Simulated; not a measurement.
**CdPbS2: what symmetry allows forces and stress to be**

```xyz
4
Lattice="3.9725 0.0000 0.0000 0.0000 3.9870 0.0225 0.0000 0.0319 5.5491" Properties=species:S:1:pos:R:3 pbc="T T T"
Cd   -0.0804    0.0000    0.0000
Pb    2.0797    2.0095    2.7858
S     0.0994    0.0160    2.7746
S     1.8739    1.9935    0.0113
```

These are results of an electronic-structure code, DFT PBEsol, scalar-relativistic, plane waves, PAW, not measurements.

Cutoff 420 eV; k points 10×10×8 on the computed 4-atom cell (Γ-centred); Gaussian smearing, width 0.10 eV; no spin polarisation.

This distorted cell has space group P2, with 2 operations.

Q: Without a calculation: in which directions can each atom feel a force?

A: A force must be left unchanged by every operation that keeps its atom in place, so it lies in the space that those operations leave fixed. Atoms that the group maps onto each other feel forces of one size.
```tsv
atom	site symmetry	operations at the site	equivalent to atom	allowed force (Cartesian)
Cd1	2	2	1	along (1.00, 0.00, 0.00)
Pb2	2	2	2	along (1.00, 0.00, 0.00)
S3	2	2	3	along (1.00, 0.00, 0.00)
S4	2	2	4	along (1.00, 0.00, 0.00)
```

That leaves 4 independent force components of 12, tied by 1 condition that the forces sum to zero, so 3 remain. A relaxation in this cell that keeps the symmetry moves the atoms in these directions alone.

Q: And the stress tensor?

A: It must be invariant under the point group, which leaves 4 independent components: xz, xy vanish.

Q: Do the computed values obey this?

A: Yes. Forces (eV/Å):
```
Cd1  0.015  0.000  0.000
Pb2 -0.069  0.000  0.000
S3  -0.120  0.000  0.000
S4   0.174  0.000  0.000
```

Stress (GPa, compression positive, xx yy zz yz xz xy): 1.92 2.01 3.28 -0.24 0.00 0.00. The program imposes the same operations on density, forces and stress, so this confirms the analysis and is no independent test of the calculation.

Spin–orbit coupling is left out, which can shift energies with elements as heavy as these.

The PBEsol single point behind this (4 atoms in its input) took 48 s (wall time) on one thread (processor not recorded). The program was a development build.
